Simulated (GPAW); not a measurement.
The system is Zr.

```xyz
2
Lattice="3.2320 0.0000 0.0000 -1.6160 2.7990 0.0000 0.0000 0.0000 5.1470" Properties=species:S:1:pos:R:3 pbc="T T T"
Zr    1.6160    0.9330    3.8603
Zr    0.0000    1.8660    1.2868
```

```yaml
Program: GPAW 26.7.0
Task: relaxation of cell and atoms
Functional: PBE
Dispersion: D3
Potentials_or_basis: GPAW PAW data sets (gpaw-data 1.2.1)
Cutoff: 600 eV
Basis: pw
k_mesh: 7 × 7 × 4
Occupations: fermi-dirac, width 0.05 eV
Spin: no spin polarisation
```

At the start: pressure -3.4 GPa; volume 23.28 Å³/atom.

How do energy, volume and symmetry change on relaxing?

Over 3 steps the energy falls by 8.4 meV/atom and the volume is 22.44 Å³/atom (-3.6 %); space group P6_3/mmc (No. 194, to 0.05 Å).

Step by step:
```tsv
step	energy change (eV)	largest force (eV/Å)	pressure (GPa)	volume (Å³)
1	0.0000	0.0000	-3.36	46.56
2	-0.0085	0.0000	-2.43	46.08
3	-0.0168	0.0001	0.06	44.88
```

Final structure:
```xyz
2
Lattice="3.1939 0.0000 0.0000 -1.5970 2.7660 0.0000 0.0000 0.0000 5.0797" Properties=species:S:1:pos:R:3 pbc="T T T"
Zr    1.5970    0.9220    3.8098
Zr    0.0000    1.8440    1.2699
```

Caveat: the real-space grid changes only in steps as the cell moves; pairwise dispersion overbinds metals, which lowers pressure and volume.

A run of the PBE+D3 cell relaxation behind this (2 atoms in its input) took 25 s of wall time on one thread of Intel Xeon Platinum 8559C (Emerald Rapids). The host was shared with other jobs.
